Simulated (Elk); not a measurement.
YN: Fourier components of the all-electron density

```
Y N
1.0
     4.03987    0.00000    0.00000
    -2.01994    3.49863    0.00000
     0.00000    0.00000    4.92983
Y N
2 2
Cartesian
  0.0000 2.3324 3.6974
  2.0199 1.1662 1.2325
  0.0000 2.3324 1.2325
  2.0199 1.1662 3.6974
```

Atoms are numbered in the order listed.

The cell is the one relaxed in the Materials Project (mp-6913), not relaxed further here; entries there can be hypothetical.

Theory: DFT, PBE, all-electron APW+lo, Dirac cores, scalar-relativistic bands (Elk 11.2.3 with local patches).

The runs use a Γ-centred 7×7×5 k mesh, Fermi–Dirac smearing of 0.0272 eV, R·Kmax = 8 on the mean sphere radius, lmax = 10, no spin polarisation; no run of a second program bears this one out, and levels, gaps and moments can depend on Elk's basis and start.

|F| is in electrons for the cell listed above (4 atoms), for atoms at rest (no thermal factor, no anomalous dispersion); h k l refer to that cell's reciprocal vectors, one member of each set of equal d and |F|.

| h k l | count | d (Å) | sin θ/λ (1/Å) | F modulus (e) |
| --- | --- | --- | --- | --- |
| 0 0 1 | 2 | 4.9298 | 0.101 | ? |
| 1 -1 0 | 6 | 3.4986 | 0.143 | 39.40 |
| 1 -1 1 | 12 | 2.8531 | 0.175 | 45.73 |
| 0 0 2 | 2 | 2.4649 | 0.203 | 70.69 |
| 2 -1 0 | 6 | 2.0199 | 0.248 | 65.20 |
| 0 1 2 | 12 | 2.0150 | 0.248 | 32.54 |
| 1 -2 -1 | 12 | 1.8691 | 0.268 | 0.00 |
| 2 -2 0 | 6 | 1.7493 | 0.286 | 30.47 |
| 2 -2 -1 | 12 | 1.6486 | 0.303 | 40.24 |
| 0 0 3 | 2 | 1.6433 | 0.304 | 0.00 |
| 1 1 2 | 12 | 1.5624 | 0.320 | 57.47 |
| 0 1 -3 | 12 | 1.4874 | 0.336 | ? |
| 2 0 -2 | 12 | 1.4266 | 0.350 | 27.38 |
| 2 -3 0 | 12 | 1.3224 | 0.378 | 26.25 |
| 2 -3 -1 | 24 | 1.2772 | 0.391 | 36.28 |
| 1 1 3 | 12 | 1.2747 | 0.392 | 0.00 |
| 0 0 4 | 2 | 1.2325 | 0.406 | ? |
| 0 2 3 | 12 | 1.1977 | 0.417 | 35.10 |
| 0 3 0 | 6 | 1.1662 | 0.429 | 48.93 |
| 2 -3 2 | 24 | 1.1653 | 0.429 | 24.41 |
| 1 -1 4 | 12 | 1.1624 | 0.430 | 24.42 |
| 3 0 -1 | 12 | 1.1349 | 0.441 | 0.13 |
| 3 0 2 | 12 | 1.0542 | 0.474 | 46.08 |
| 1 -2 4 | 12 | 1.0521 | 0.475 | 46.02 |
| 1 -3 -3 | 24 | 1.0302 | 0.485 | 32.49 |
| 4 -2 0 | 6 | 1.0100 | 0.495 | 44.94 |
| 0 2 4 | 12 | 1.0075 | 0.496 | 22.43 |
| 2 -4 1 | 12 | 0.9894 | 0.505 | 0.00 |
| 0 0 5 | 2 | 0.9860 | 0.507 | 0.00 |
| 3 1 0 | 12 | 0.9703 | 0.515 | 21.99 |

(1) Fill in the row 0 1 -3.

(2) Fill in the row 0 0 4.

(3) Fill in the row 0 0 1.

(4) What is F(000)?

Answers

(1) |F| = 38.76 e.

(2) |F| = 50.55 e.

(3) |F| = 0.00 e.

(4) The number of electrons in the cell, 92.

Timing: the Elk run behind this (4 atoms in its input) took 4 min on one thread of Arm Neoverse N1. Command: `OMP_NUM_THREADS=1 elk`. The host was shared with other jobs, which can slow a run.
